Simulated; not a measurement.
Two states of Cr2CuO4

```yaml
crystal:
  lattice:
    - [-2.98591, 2.98591, 3.84609]
    - [2.98591, -2.98591, 3.84609]
    - [2.98591, 2.98591, -3.84609]
  atoms:
    - { symbol: O, position: [0.14800, 0.40000, 0.30800] }
    - { symbol: O, position: [0.60000, 0.90800, 0.74800] }
    - { symbol: O, position: [0.09200, 0.84000, 0.69200] }
    - { symbol: O, position: [0.16000, 0.85200, 0.25200] }
    - { symbol: O, position: [0.60200, 0.41000, 0.75200] }
    - { symbol: O, position: [0.15000, 0.39800, 0.80800] }
    - { symbol: O, position: [0.65800, 0.85000, 0.24800] }
    - { symbol: O, position: [0.59000, 0.34200, 0.19200] }
    - { symbol: Cu, position: [0.00000, 0.00000, 0.00000] }
    - { symbol: Cu, position: [0.75000, 0.25000, 0.50000] }
    - { symbol: Cr, position: [0.37500, 0.65000, 0.77500] }
    - { symbol: Cr, position: [0.35000, 0.12500, 0.72500] }
    - { symbol: Cr, position: [0.87500, 0.60000, 0.22500] }
    - { symbol: Cr, position: [0.40000, 0.62500, 0.27500] }
```

The numbers come from plane-wave PAW DFT: PBE, with U_eff = 5.21 eV on Cr d, U_eff = 2.28 eV on Cu d (all-electron-ortho-atomic projectors), 420 eV, 4×4×4 Γ-centred k points, fermi-dirac occupations (width 0.1 eV). Nothing was relaxed.

State A: Cu9 down, Cu10 down, Cr11 up, Cr12 up, Cr13 up, Cr14 up (collinear spin). State B: Cu9 up, Cu10 up, Cr11 up, Cr12 down, Cr13 down, Cr14 down (collinear spin).

Task: Compare the two self-consistent states.

Result: State A is lower by 2.9 meV an atom at zero smearing. So small a gap isn't resolved on this mesh where a state is a metal.

```
state  free energy (meV/atom)  largest moment in a small sphere (μB)  net moment (μB/cell)  gap on mesh (eV)  pressure (GPa)  largest force (eV/Å)
    A                     0.0                                   2.47                 10.00              0.27            14.9                  1.16
    B                     3.2                                   2.45                  4.00              0.41            14.7                  1.16
```

Origin: a database entry at a rescaled volume. Caveats: another magnetic order, which this cell may not hold, can open a gap; the k mesh is coarse if the cell is a metal; atoms or cell far from equilibrium; the gap is not wide against the smearing.

Cost: of two timed runs behind this (inputs of 14 atoms), the shorter took 1.8 min of wall time and the longer 2 min, on 2 threads (processor not recorded). The program was a development build.
